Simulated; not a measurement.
# HfS2 (P-3m1): settings compared, part 2 of 2

Earlier steps stand in the parts before.

**3. Phonons, PBEsol**

The input, input.yaml:

```yaml
crystal:
  lattice:
    - [3.63966418, 0.0, 0.0]
    - [-1.81983209, 3.1520416411, 0.0]
    - [0.0, 0.0, 6.05556247]
  atoms:
    - { symbol: Hf, position: [0.0, 0.0, 0.0] }
    - { symbol: S, position: [0.3333333333, 0.6666666667, 0.23604795] }
    - { symbol: S, position: [0.6666666667, 0.3333333333, 0.76395205] }
kpoints:
  mp_grid: { grid: [8, 8, 5] }
scf:
  occupations: { method: fermi_dirac, width: 0.05 }
hamiltonian:
  xc: pbesol
  pseudopotentials: { kind: all_electron, datasets: crystal }
output: {}
phonons:
  method: dfpt
```

Potentials or basis: all-electron PAW datasets made for the crystal.

Command:

```sh
> dft run input.yaml --threads 2 --pin off --max-ram 6144MiB --backend cpu --events-out ev --progress --plain --runs-dir out
```

Standard output:

```text
Warning: RAYON_NUM_THREADS=2 ignored (pool sized by the plan → 2); use --threads N
hamiltonian.pseudopotentials.datasets: crystal makes datasets for this crystal and solves the spheres of its atoms anew in each pass: cutoff 430.0 eV, the density's 1720.0 eV; for an error of 0.50 meV an atom under PBE, 1.5 meV for the cell; an energy difference from a run of another recipe may be off by several times the error for the cell, under r2SCAN by more, where some 0.1 meV an atom stays at smaller errors; in a run that uses the all-electron wave functions in the spheres, carries its plane waves along with the cell (elastic.basis: deformed) or is on a recipe of such a run or, without exact exchange, of a hybrid, they include no finite-basis correction of the energy (for plane waves above the cutoff): energies differ from those of runs with it by up to 1.1 meV an atom at a dataset_error of 0.2 meV (4 under r2SCAN), and by more at a larger error or with an open f shell (one dataset_recipe, of a run without it, keeps both alike, but for a hybrid, which always has it); S in spheres of 1.164 Å, 6 of its electrons in bands; Hf in spheres of 1.376 Å, 26 of its electrons in bands
Engine: dft, aarch64-unknown-linux-gnu
Pseudopotentials: kind: all_electron
Pseudopotential: Hf, paw, valence charge 26, recommended cutoff 430 eV (normal), crystal/all_electron/pbesol/scalar/gaussian/Hf, Koelling and Harmon's equation, gaussian nucleus
Pseudopotential: S, paw, valence charge 6, recommended cutoff 430 eV (normal), crystal/all_electron/pbesol/scalar/gaussian/S, Koelling and Harmon's equation, gaussian nucleus
Functional definition: PBEsol
  exchange = pbesol_x
  correlation = pbesol_c
Crystal: 3 atoms, lattice volume = 69.472 Å³
Basis set: ecut = 430 eV, 1401 PW (Γ), exchange–correlation on 50×50×90 points (8 copies of the dense FFT grid, shifted against one another)
Bands: 23, of which v1, the nominal top of the filled ones, is band 19 counted from 1 (18 counted from 0)
Symmetry: 12 space group operations
k-points: 93 of 320 (irreducible under 2 space group operations, time reversal used)
Non-local potential: Hf, projectors of the file, l = 0: 2, l = 1: 2, l = 2: 1, l = 3: 2
Non-local potential: S, projectors of the file, l = 0: 1, l = 1: 1, l = 2: 2
PAW form: soft (Blöchl's): semilocal exchange-correlation on the pseudo side does not see the compensation charge
PAW one-centre angular grid: Hf, 590 points (default); XC on its mesh's 1825 points in the sphere
PAW one-centre angular grid: S, 110 points (default); XC on its mesh's 1933 points in the sphere
Initial density: superposition of atomic densities (neutral atoms: chi_scale 0, normalization atom)
Initial wavefunctions: pseudopotential atomic-orbital guess
Functional: x = pbesol(κ = 0.804, μ = 0.12345679012345678), c = pbesol(β = 0.046)
iter 1 solved again at ethr=7.78e-3 eV; its pass at ethr=1.00e-1 eV (dr2=2.95e0 eV) is discarded
SCF iter   1: F=—  HF=-431823.506932 eV  |F-HF|=—  |Δ(HF+E_count)|=         —  Δρ=4.97e-2  dr2=2.77e0  ethr=7.78e-3  ⟨swp⟩=3.3  Hψ=10910  notcnv=0
preconditioner: auto → Resta (q_TF=auto, 2.467 Å⁻¹)  ε∞=5.4  [insulator: Δε(μ)=2.042 eV  Ē_g=11.671 eV  σ=0.050 eV  W_gap=1.00  n_scr=22 (ndim 8)  ℏωp=24.4 eV  f_vac=0.062  D(μ)=0.00/eV (n_scr^D=0)  ε∞_Penn≈5.4]
SCF iter   2: F=—  HF=-431822.829618 eV  |F-HF|=—  |Δ(HF+E_count)|=   6.77e-1  Δρ=2.29e-2  dr2=4.64e-1  ethr=7.28e-3  ⟨swp⟩=3.1  Hψ=4990  notcnv=0  defer=1
iter 3 solved again at ethr=6.81e-5 eV; its pass at ethr=1.22e-3 eV (dr2=2.59e-2 eV) is discarded
SCF iter   3: F=—  HF=-431822.713315 eV  |F-HF|=—  |Δ(HF+E_count)|=   1.16e-1  Δρ=7.02e-3  dr2=2.65e-2  ethr=6.81e-5  ⟨swp⟩=2.6  Hψ=10635  notcnv=0  defer=11
SCF iter   4: F=—  HF=-431822.709639 eV  |F-HF|=—  |Δ(HF+E_count)|=   3.68e-3  Δρ=4.55e-3  dr2=1.27e-2  ethr=6.81e-5  ⟨swp⟩=3.4  Hψ=5367  notcnv=0  defer=7
SCF iter   5: F=—  HF=-431822.711495 eV  |F-HF|=—  |Δ(HF+E_count)|=   1.86e-3  Δρ=1.33e-3  dr2=1.49e-3  ethr=3.35e-5  ⟨swp⟩=2.3  Hψ=3996  notcnv=0  defer=6
SCF iter   6: F=—  HF=-431822.711532 eV  |F-HF|=—  |Δ(HF+E_count)|=   3.74e-5  Δρ=4.08e-4  dr2=1.88e-4  ethr=3.91e-6  ⟨swp⟩=3.0  Hψ=5103  notcnv=0  defer=1
SCF iter   7: F=—  HF=-431822.711661 eV  |F-HF|=—  |Δ(HF+E_count)|=   1.29e-4  Δρ=1.44e-4  dr2=4.85e-5  ethr=4.95e-7  ⟨swp⟩=3.0  Hψ=5605  notcnv=0  defer=1
SCF iter   8: F=—  HF=-431822.711686 eV  |F-HF|=—  |Δ(HF+E_count)|=   2.49e-5  Δρ=4.67e-5  dr2=4.48e-6  ethr=1.28e-7  ⟨swp⟩=3.0  Hψ=4469  notcnv=0
SCF iter   9: F=—  HF=-431822.711690 eV  |F-HF|=—  |Δ(HF+E_count)|=   4.46e-6  Δρ=1.09e-5  dr2=1.40e-7  ethr=1.18e-8  ⟨swp⟩=3.6  Hψ=5524  notcnv=0
SCF iter  10: F=—  HF=-431822.711691 eV  |F-HF|=—  |Δ(HF+E_count)|=   3.08e-7  Δρ=3.18e-6  dr2=1.12e-8  ethr=3.69e-10  ⟨swp⟩=3.5  Hψ=5669  notcnv=0
SCF iter  11: F=—  HF=-431822.711691 eV  |F-HF|=—  |Δ(HF+E_count)|=   2.28e-8  Δρ=8.08e-7  dr2=7.67e-10  ethr=2.96e-11  ⟨swp⟩=3.0  Hψ=4550  notcnv=0
SCF iter  12: F=—  HF=-431822.711691 eV  |F-HF|=—  |Δ(HF+E_count)|=   1.51e-9  Δρ=1.93e-7  dr2=4.10e-11  ethr=2.02e-12  ⟨swp⟩=3.1  Hψ=4572  notcnv=0
SCF iter  13: F=-431822.711691 eV  HF=-431822.711691 eV  |F-HF|=0.00e0  |Δ(HF+E_count)|=  5.82e-11  Δρ=5.44e-8  dr2=4.49e-12  ethr=1.00e-12  ⟨swp⟩=2.2  Hψ=3924  notcnv=0
SCF 1 converged in 13 iterations: F = -431822.711691 eV  dr2 = 4.49e-12
the response reads at least the filled bands of the reference SCF and the lowest empty band at each k-point, and that SCF's band table does not vouch for those bands. The notice of the band table in this run's record says why
DFPT response loops at Γ: preconditioner auto → Resta (q_TF=auto, 2.467 Å⁻¹)  ε∞=7.3 (no band partly filled); β = 1.00, the filter's whole step (`scf.mixing.beta` (0.50) is not read by the response loops at its default; to damp them type it under 1.00, their step now; it binds the ground state too); Broyden in place of MSR1
SCF converged after 13 iterations
Free energy (F): -431822.711691 eV
Harris-Foulkes:  -431822.711691 eV  (|F-HF|=0.00e0)
Internal energy: -431822.711690 eV  (E = F + TS)
E sigma→0 (E₀):  -431822.711690 eV
Entropy (-TS):   -0.000001 eV (-0.000 meV/atom)
Past the cutoff: waves up to 1.5 times it would add -0.000216 eV an atom, which no energy here includes
By the cutoff:   a pressure is off by up to 0.013 GPa (6 times that energy over an atom's volume, and 0.004 GPa: a bound that held against runs at twice the plane waves)
Past the cutoffs: a stress includes 0.0015 GPa for waves and charges beyond them
In the spheres:  the bands' charges fall short by 5.1e-6 e at most (sound up to 1e-3)
Fermi energy:    9.492212 eV
--- Per-component energies (eV) ---
  E_band       = -210.386381
  E_kinetic    = 458.751971
  E_local      = -7258.313942  (includes V_loc(G=0)·N_el)
  E_nonlocal   = -2226.202758
  E_hartree    = 3533.495677
  E_xc         = -227.014953
  E_vxc        = -295.569773  (∫ρ·V_xc dr)
  E_paw        = -439591.239446  (= ΣΔE_a)
  E_vpaw       = -15240.159541  (= ΣTr[D̂ρ^β])
  E_ewald      = -3796.304433
  E_smearing   = -0.000001  (= −TS)
  E_closure    = 17284.116196  (closes the sum)
  Σ components = -431822.711691   (vs F -431822.711691, Δ=0.00e0)
  The terms above E_closure are by the made datasets' own strengths, without shells solved beside the bands.
--- Band table (eV; the first three rows and the last of 93) ---
  k-point 0: bands = ["-52.9807", "-21.6721", "-21.5588", "-21.5588", "-4.0805", "-3.1278", "-2.9607", "-2.9413", "-2.9413", "-2.9334", "-2.9334", "-2.9192", "-2.2130", "4.3236", "6.1508", "6.1508", "8.8748", "8.9075", "8.9075", "10.8765", "10.8765", "11.5540", "14.2609"]
  k-point 1: bands = ["-52.9807", "-21.6722", "-21.5588", "-21.5588", "-4.0308", "-3.1423", "-2.9607", "-2.9413", "-2.9413", "-2.9334", "-2.9334", "-2.9192", "-2.2919", "4.5760", "6.1596", "6.1596", "8.3425", "8.8760", "8.8760", "10.8659", "10.8659", "11.6869", "14.5824"]
  k-point 2: bands = ["-52.9807", "-21.6723", "-21.5588", "-21.5588", "-3.9371", "-3.1767", "-2.9607", "-2.9413", "-2.9413", "-2.9334", "-2.9334", "-2.9192", "-2.4190", "5.1119", "6.1741", "6.1741", "7.4745", "8.8258", "8.8258", "10.8488", "10.8488", "11.7941", "14.7651"]
  k-point 92: bands = ["-52.9743", "-21.7149", "-21.6418", "-21.6329", "-3.0768", "-3.0299", "-2.9501", "-2.9447", "-2.9406", "-2.9386", "-2.9254", "-2.5311", "-2.4468", "4.8073", "5.2341", "6.1869", "6.6960", "6.9884", "7.6865", "11.4557", "11.8012", "12.9192", "14.3036"]
--- Phonons (Γ-DFPT): 4 representative perturbations + reference, on 93 of 320 k-points (Σ response iterations 55) ---
  k mesh reduced under 2 symmetry operations, with k and −k counted as one. Each operation leaves every solved perturbation unchanged. A smaller set is not used because it would not reduce the number of displacements times k-points to solve
  ASR residual: 8.814e-3 → 0.000e0 eV/Å²; symmetrization residual: 4.066e-5 eV/Å²
  ASR residual per site (eV/Å²): 8.81e-3 1.17e-4 1.17e-4
  Γ frequencies (cm⁻¹): 0.00 0.00 0.00 145.12 145.12 255.69 255.69 296.18 314.89
  non-analytic LO–TO correction: not included (Born effective charges unavailable; polar crystals: no LO–TO splitting at Γ)
```

second_order_force_constants.tsv:

```text
# format = dft-second-order-force-constants/2
# a1_ang = 3.639664179985995e0 0e0 0e0
# a2_ang = -1.8198320899929974e0 3.152041641112129e0 0e0
[... 40 lines left out ...]
2	0	0	0	0	0	-1.8267278510254963e0	1.8722076717976997e-23	-6.9836687250033e-16	1.8683839384979822e-23	-1.8267278510254954e0	7.338355781503423e-24	-6.983668813925215e-16	8.072191359653763e-24	-7.608766448888031e0
2	1	0	0	0	1	-2.940458727332996e0	3.1052610639349576e-23	-3.686731047529527e-16	3.109084797234676e-23	-2.940458727332996e0	1.693207120192096e-23	-3.68673095860761e-16	1.6198235623770618e-23	-2.040609003919016e0
2	2	0	0	0	2	4.767186578358492e0	-4.9774687357326574e-23	1.0670399772532827e-15	-4.977468735732658e-23	4.7671865783584915e0	-2.4270426983424384e-23	1.0670399772532827e-15	-2.427042698342438e-23	9.649375452807046e0
```

It took 6.1 min on 2 threads of Arm Neoverse V1, shared host; peak memory 1.2 GiB.

What came out:

```yaml
Free_energy: -431822.7117 eV
Band_gap_on_the_k_mesh: 1.11 eV, indirect (least direct gap 1.84 eV)
Highest_phonon_frequency_at_Γ_LO-TO_splitting_left_out: 315 cm⁻¹
```

Levels at points of the mesh, in eV from the valence-band top:
```tsv
k point	band 16	band 17	band 18	band 19	band 20	band 21	band 22	band 23
(0.00, 0.00, 0.00)	-2.78	-0.06	-0.03	-0.03	1.94	1.94	2.62	5.33
(0.00, -0.50, 0.00)	-2.47	-2.43	-1.77	-1.24	1.24	3.99	3.99	6.26
(-0.50, 0.00, 0.00)	-2.47	-2.43	-1.77	-1.24	1.24	3.99	3.99	6.26
```

Phonon frequencies in cm⁻¹ (negative: imaginary):
```
              q point                    frequencies
(0.000, 0.000, 0.000)  0 0 0 145 145 256 256 296 315
```

Caveat: the program warned that the printed levels may be off, so bands, gaps and densities of states are rough; spin-orbit coupling is left out, which moves the levels of the heavy elements; an odd mesh through Γ misses points on the zone boundary, where band edges often lie; this functional lacks dispersion, which binds the layers, so the pressure and a relaxed spacing across them are unreliable.

**4. Elastic constants, PBE**

input.yaml, as its differences from that of step 3:

```diff
@@ -10,3 +10,3 @@
 kpoints:
-  mp_grid: { grid: [8, 8, 5] }
+  mp_grid: { grid: [6, 6, 4] }
 scf:
@@ -14,6 +14,9 @@
 hamiltonian:
-  xc: pbesol
-  pseudopotentials: { kind: all_electron, datasets: crystal }
-output: {}
-phonons:
-  method: dfpt
+  xc: pbe
+  pseudopotentials: { kind: all_electron, lapw: { basis_error: 0.002 } }
+output:
+  forces: true
+  stress: true
+elastic:
+  mode: clamped_ion
+  stencil: two_point
```

Potentials or basis: all-electron LAPW, scalar-relativistic.

Command:

```sh
> dft run input.yaml --threads 2 --pin off --max-ram 6144MiB --backend cpu --events-out ev --progress --plain --runs-dir out
```

Run time: 80 s. Hardware: 2 threads of Arm Neoverse V1, shared host; peak memory 0.44 GiB.

It converged, with:

* Free energy: -431980.2820 eV
* Pressure: 2.0 GPa
* Largest force: 0.214 eV/Å
* Band gap on the k mesh: 1.21 eV, indirect (least direct gap 1.98 eV)
* Voigt bulk modulus: 98 GPa

Forces in eV/Å, atoms in the order of the input:
```
Hf   0.000  0.000  0.000
S    0.000  0.000  0.214
S    0.000  0.000 -0.214
```

Stress tensor (GPa, compression positive):
```
1.74 0.00 0.00
0.00 1.74 0.00
0.00 0.00 2.41
```

Levels at points of the mesh, in eV from the valence-band top:
```
             k point  band 29  band 30  band 31  band 32  band 33  band 34  band 35  band 36
  (0.00, 0.00, 0.00)    -2.73    -0.02     0.00     0.00     2.05     2.05     2.73     5.55
 (0.00, 0.00, -0.50)    -2.71    -1.55    -0.09    -0.09     2.02     2.02     2.98     5.92
 (0.00, -0.50, 0.00)    -2.42    -2.36    -1.71    -1.20     1.35     4.09     4.10     6.40
(0.00, -0.50, -0.50)    -2.52    -2.25    -1.03    -0.87     1.21     4.08     4.14     5.88
```

Elastic tensor in Voigt notation (GPa, ions clamped, in the Cartesian axes of the cell as first typed):
```
184  57  70 -26   0   0
 57 184  70  26   0   0
 70  70 122   0   0   0
-26  26   0  77   0   0
  0   0   0   0  77 -26
  0   0   0   0 -26  63
```

Caveat: spin-orbit coupling is left out, which moves the levels of the heavy elements; this functional lacks dispersion, which binds the layers, so the pressure and a relaxed spacing across them are unreliable.

**5. Summary**

| task | level | potentials or basis | k mesh | cutoff (eV) | phonons | basis error allowed | gap on the mesh (eV) | largest force (eV/Å) |
| --- | --- | --- | --- | --- | --- | --- | --- | --- |
| phonons | PBE | all-electron LAPW, scalar-relativistic | 8 × 8 × 5 | 252 | - | 0.002 eV/atom | 1.20 | 0.22 |
| phonons | PBEsol | all-electron PAW datasets made for the crystal | 8 × 8 × 5 | 430 | method dfpt | - | 1.11 | - |
| elastic constants | PBE | all-electron LAPW, scalar-relativistic | 6 × 6 × 4 | 252 | - | 0.002 eV/atom | 1.21 | 0.21 |

Alike in all rows: no spin polarisation; cell as given; smearing fermi-dirac 0.05 eV.

Caveats: spin-orbit coupling is left out, which moves the levels of the heavy elements; this functional lacks dispersion, which binds the layers, so the pressure and a relaxed spacing across them are unreliable; an odd mesh through Γ misses points on the zone boundary, where band edges often lie (some runs); the program warned that the printed levels may be off, so bands, gaps and densities of states are rough (some runs).

Compare energies only between runs with the same functional and basis.

**6. Against experiment**

Step 2. The gap isn't set beside the measured one, since this odd mesh misses points on the zone boundary.

Step 3. The gap isn't set beside the measured one, since this odd mesh misses points on the zone boundary.

Step 4. Against the measured gap of HfS2, 1.96 eV (indirect; quoted in “Stress-Tuned Optical Transitions in Layered 1T-MX2 (M=Hf, Zr, Sn; X=S, Se) Crystals”, 2022, pmc:9565717), the calculated 1.21 eV is off by -0.75 eV. Spin-orbit coupling on Hf is left out. The value is that of PBE on a finite k mesh, which can miss the band edges, without temperature or zero-point motion. Semilocal functionals fall short of measured gaps as a rule. The cell is a database's relaxed one, not the measured one, which moves gaps too.
